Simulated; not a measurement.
# SrHg: pressure against volume per atom

All results are calculated. Periodic Kohn-Sham DFT of a crystal at fixed atoms; pressure and stress are positive in compression; the energy is the free energy less that of spherical unpolarised free atoms; site moments are those in the method's own spheres, positive along +z.

Cell of the first row (space group Pm-3m, No. 221):
```
SrHg
1.0
      3.8743     0.0000     0.0000
      0.0000     3.8743     0.0000
      0.0000     0.0000     3.8743
Sr Hg
1 1
Direct
  0.50000 0.50000 0.50000
  0.00000 0.00000 0.00000
```

Settings of every row: method frozen-core PAW; functional PBEsol; relativity scalar; k mesh 8x8x8; filling fermi-dirac; smearing width 0.08 eV; wave cutoff 420 eV; paw set soft_2.

Atom start moment: 0 on all atoms.

Limits: PAW files made with PBE; no spin-orbit coupling on heavy atoms.

```
row  volume per atom (Å³)  pressure (GPa)
  1                29.076           1.165
  2                29.695           0.379
  3                30.313          -0.316
  4                30.623          -0.632
  5                30.932          -0.929
  6                31.241               ?
  7                31.551           -1.47
  8                32.169          -1.948
  9                32.788          -2.369
```

Question: what pressure should row 6 give?

Worked fit of pressure. Take u = (V_r/V)^(2/3) − 1 with V_r = 30.777 Å³ an atom, which is twice the finite (Eulerian) strain; such expansions in the strain, on which the Birch-Murnaghan equation of state is built, carry the rest volume and the bulk modulus. The shown rows have u = 0.03863, 0.02415, 0.01018, 0.00335, -0.00334, -0.01642, -0.02906, -0.04132. Least squares give pressure = −0.7825 + 44.331 × u + 150.78 × u² + 174 × u³ GPa; a parabola predicts inner rows, each left out in turn, worse (root mean square 0.0028 against 0.00069 GPa). The rows lie off it by 0.000, 0.001, -0.001, 0.000, 0.000, 0.001, 0.000, 0.000. The pressure vanishes at u = 0.0167, or V = 30.02 Å³ an atom, and there the bulk modulus at fixed shape and fractions is B = −V dP/dV = (2/3)(1 + u) dP/du = 33.6 GPa. The withheld row has u = -0.00993, so the fit gives −0.7825 + 44.331 × (-0.00993) + 150.78 × (-0.00993)² + 174 × (-0.00993)³ = -1.208 GPa.

The calculation gave -1.208 GPa. The fit meets it to the printed digit.

Timing: 9 timed runs behind this (inputs of 2 atoms) needed 4.5 to 13 s of wall time each (median 4.5 s), on one thread of Arm Neoverse V2. Launch command: `dft run input.yaml --threads 1 --pin off --max-ram 3072MiB --backend cpu --events-out ev --progress --plain --runs-dir out`. The hosts were shared, and the program was a development build.
